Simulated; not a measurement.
SF6: field gradients at two levels of theory

Cell: a computed structure from the Materials Project (it need not be an observed phase).

```
S F
1.0
     8.10489    0.00000    0.00000
    -4.05244    7.01904    0.00000
     0.00000    0.00000    4.61275
S F
3 18
Direct
  0.66667 0.33333 0.94663
  0.33333 0.66667 0.05337
  0.00000 0.00000 0.50000
  0.24154 0.75846 0.85592
  0.24154 0.48308 0.85592
  0.51692 0.75846 0.85592
  0.09175 0.90825 0.30257
  0.09175 0.18350 0.30257
  0.81650 0.90825 0.30257
  0.18350 0.09175 0.69743
  0.90825 0.81650 0.69743
  0.90825 0.09175 0.69743
  0.42508 0.57492 0.25104
  0.42508 0.85016 0.25104
  0.14984 0.57492 0.25104
  0.85016 0.42508 0.74896
  0.57492 0.14984 0.74896
  0.57492 0.42508 0.74896
  0.75846 0.24154 0.14408
  0.75846 0.51692 0.14408
  0.48308 0.24154 0.14408
```

Atoms are numbered from 1 in the order listed; like atoms form one site, named after its first atom.

First run. Computed with an electronic-structure code: DFT, PBE, plane waves and PAW, scalar-relativistic, 420 eV cutoff, Γ-centred 4×4×5 k-points, Fermi–Dirac smearing 0.02 eV.

```csv
site,atom,V_zz (10²¹ V/m²),η
F4,4,28.0,0.00
F13,13,28.0,0.00
F7,7,27.9,0.00
```

Second run. The same atoms and settings, except that the functional is r2SCAN and the cutoff is 500 eV.

Q: What does the second run give?

A: 

```csv
site,atom,V_zz,η,change of V_zz
F4,4,28.9,0.00,+0.88
F13,13,28.9,0.00,+0.87
F7,7,28.8,0.00,+0.89
```

The largest change of V_zz is on F7, from 27.9 to 28.8. In per cent, |V_zz| changes by +3 on F (all sites that start above 0.5). Sites with |V_zz| of 0.02 or less aren't listed.

For the first run: At this cell the PBE pressure is 5 GPa, so with PBE the cell would grow if it were relaxed. The entry's cell may itself be off. The largest force is 0.5 eV/Å, so the atoms aren't at the calculated equilibrium and relaxing them would move these values.

Time and hardware: of two timed runs behind this (inputs of 21 atoms), the shorter took 29 s of wall time and the longer 61 s, on one thread of Arm Neoverse V2. Launch command: `dft run input.yaml --threads 1 --pin off --max-ram 2560MiB --backend cpu --events-out ev --progress --plain --runs-dir out`. The hosts were shared, so the times are rough. The program was a development build.
